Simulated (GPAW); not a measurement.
Input of a GPAW 26.7.0 run:

File run.py:

```python
from ase.dft.bandgap import bandgap
from ase.io import read, write
from ase.units import GPa
from gpaw import GPAW, PW, setup_paths

setup_paths.insert(0, '.')

atoms = read('CsI.cif')

calc = GPAW(mode=PW(600),
            xc='LDA',
            kpts={'size': (6, 6, 6), 'gamma': True},
            occupations={'name': 'fermi-dirac', 'width': 0.05},
            nbands=16,
            convergence={'density': 1e-05, 'energy': 1e-05},
            maxiter=150,
            txt='gpaw.txt')
atoms.calc = calc
energy = atoms.get_potential_energy()
forces = atoms.get_forces()
stress = atoms.get_stress()
calc.write('gs.gpw')
write('result.traj', atoms)
print(f'Energy: {energy:.6f} eV')
print('Forces (eV/A):')
print(forces.round(4))
print('Stress (GPa):', (stress / GPa).round(3))
print('Fermi level:', round(calc.get_fermi_level(), 4), 'eV')
print(f'Gap: {bandgap(calc)[0]:.4f} eV, direct: {bandgap(calc, direct=True)[0]:.4f} eV')

path = atoms.cell.bandpath('GXMGRX,MR', npoints=100, eps=1e-4)
bs_calc = calc.fixed_density(kpts=path, symmetry='off', nbands=32,
                             convergence={'bands': 'CBM+6.0', 'eigenstates': 1e-6}, txt='bands.txt')
bs = bs_calc.band_structure()
bs.write('bs.json')
print(f'Gap on the path: {bandgap(bs_calc)[0]:.4f} eV')
```

File CsI.cif:

```cif
data_CsI
_cell_length_a 4.56670000
_cell_length_b 4.56670000
_cell_length_c 4.56670000
_cell_angle_alpha 90.00000000
_cell_angle_beta 90.00000000
_cell_angle_gamma 90.00000000
_space_group_name_H-M_alt 'P1'
_space_group_name_Hall 'P 1'
_space_group_IT_number 1
loop_
_space_group_symop_operation_xyz
'x,y,z'
loop_
_atom_site_label
_atom_site_type_symbol
_atom_site_symmetry_multiplicity
_atom_site_Wyckoff_symbol
_atom_site_fract_x
_atom_site_fract_y
_atom_site_fract_z
_atom_site_occupancy
Cs1 Cs 1 a 0.0000000000 0.0000000000 0.0000000000 1
I1 I 1 a 0.5000000000 0.5000000000 0.5000000000 1
```

Potentials or basis: PAW data sets generated in the run's folder for this functional, pw.

Command:

```sh
$ gpaw-setup -f LDA Cs I
$ OMP_NUM_THREADS=1 python run.py
```

Estimate the pressure.

-1.4 GPa.

What does it give for the band gap along the path?

3.53 eV, indirect (least direct gap 3.62 eV).

Levels at the corners of the path, in eV from the valence-band top:
| point | band 5 | band 6 | band 7 | band 8 | band 9 | band 10 | band 11 | band 12 |
| --- | --- | --- | --- | --- | --- | --- | --- | --- |
| Γ | -7.04 | -0.09 | -0.09 | -0.09 | 3.53 | 3.98 | 3.98 | 7.71 |
| X | -6.98 | -1.62 | -0.25 | -0.25 | 5.01 | 6.24 | 6.50 | 6.67 |
| M | -6.93 | -0.88 | -0.88 | 0.00 | 4.00 | 4.73 | 5.99 | 5.99 |
| Γ | -7.04 | -0.09 | -0.09 | -0.09 | 3.53 | 3.98 | 3.98 | 7.71 |
| R | -7.31 | -1.34 | -1.34 | -1.34 | 6.98 | 6.98 | 6.98 | 7.74 |
| X | -6.98 | -1.62 | -0.25 | -0.25 | 5.01 | 6.24 | 6.50 | 6.67 |
| M | -6.93 | -0.88 | -0.88 | 0.00 | 4.00 | 4.73 | 5.99 | 5.99 |
| R | -7.31 | -1.34 | -1.34 | -1.34 | 6.98 | 6.98 | 6.98 | 7.74 |

Caveat: spin-orbit coupling is left out, which moves the levels of the heavy elements. Expect the measured gap to be larger: semilocal functionals such as LDA lack the derivative discontinuity.

The LDA band structure behind this (2 atoms in its input) took 1.8 min (wall time) on one thread of Arm Neoverse V1. The host was shared, so the time is rough.
